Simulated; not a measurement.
# SO2: further runs on the relaxed cell

An exercise on one series of results from a longer session: the logs are not shown, and one member is left open.

Method: DFT PBEsol, scalar-relativistic, plane waves, PAW.

## The starting structure

Symmetry: Aea2, No. 41, orthorhombic system. The conventional cell has a = 6.074 Å, b = 5.896 Å, c = 6.324 Å, α = 90.00°, β = 90.00°, γ = 90.00°. Around S (site symmetry 2) lie 2 O at 1.45 Å. O (site symmetry 1) is surrounded by 1 S at 1.45 Å.

Coordinates:

```xyz
6
Lattice="6.0744 0.0000 0.0000 0.0000 2.9480 3.1620 0.0000 -2.9480 3.1620" Properties=species:S:1:pos:R:3 pbc="T T T"
S     0.0000    0.0000   -0.0087
S     3.0372    0.0000    3.1534
O     0.8452   -2.0442    3.9126
O     5.2291    2.0442    3.9126
O     2.1920    0.9038    3.9126
O     3.8824   -0.9038    3.9126
```

This cell was relaxed beforehand with the same method: volume 18.87 Å³/atom, gap on the mesh 2.69 eV.

The first run:

Contents of input.yaml:

```yaml
crystal:
  lattice:
    - [6.0130015295, 0.0, 0.0]
    - [0.0, 2.9182311247, 3.1300968028]
    - [0.0, -2.9182311247, 3.1300968028]
  atoms:
    - { symbol: S, position: [0.0, -0.001368251, -0.001368251] }
    - { symbol: S, position: [0.5, 0.498631749, 0.498631749] }
    - { symbol: O, position: [0.139145234, 0.2719802733, 0.9653879777] }
    - { symbol: O, position: [0.860854766, 0.9653879777, 0.2719802733] }
    - { symbol: O, position: [0.360854766, 0.7719802733, 0.4653879777] }
    - { symbol: O, position: [0.639145234, 0.4653879777, 0.7719802733] }
basis:
  ecutwfc: 420
kpoints:
  mp_grid: { grid: [4, 6, 6] }
hamiltonian:
  xc: pbesol
scf:
  occupations: { method: gaussian, width: 0.02 }
output:
  forces: true
  stress: true
  eigenvalues: true
relax:
  adjacent_minimum: "off"
  f_tol: 0.01
  max_steps: 30
  cell: { stress_tol: 0.1, fix: [volume] }
```

Run with:

```sh
$ dft run input.yaml --threads 1 --pin off --max-ram 2560MiB --backend cpu --events-out ev --progress --plain --runs-dir out
```

Steps of the session up to this table: Volume × 0.97; Volume × 1.03; The cell scaled to 0.94 of its volume; Point at V/V0 = 1.06.

One table of the session follows, with a row left open; its other results are not shown here.

It belongs to the step «Equation of state». 

| volume (Å³/atom) | energy above the lowest point (meV/atom) | pressure (GPa) | gap on the mesh (eV) |
| --- | --- | --- | --- |
| 17.742 | 1.3 | 0.36 | 2.55 |
| 18.308 | ? | ? | ? |
| 18.875 | 0.0 | 0.01 | 2.69 |
| 19.441 | 0.2 | -0.12 | 2.75 |
| 20.007 | 0.8 | -0.21 | 2.80 |

Q: Estimate the row for volume (Å³/atom) = 18.308 from the others.

Worked estimate for «energy above the lowest point (meV/atom)». A straight line through the neighbours (17.742, 1.3) and (18.875, 0.0) gives 1.3 + (0.0 − 1.3) × (18.308 − 17.742) / (18.875 − 17.742) = 0.7; a parabola fitted to 3 rows on both sides gives 0.4.

**Answer.** energy above the lowest point (meV/atom): 0.3; pressure (GPa): 0.17; gap on the mesh (eV): 2.63. In «energy above the lowest point (meV/atom)» the line misses by +0.4 and the parabola by +0.1.

Wall time of the runs with 6 atoms in the input, where recorded: PBEsol fixed-volume relaxation (4 runs), 68 to 85 s each; PBEsol cell relaxation, 2.4 min. They ran on one thread of Arm Neoverse V1. The times give a sense of scale, and aren't a controlled comparison. The hosts were shared, so the times are rough. The program was a development build.
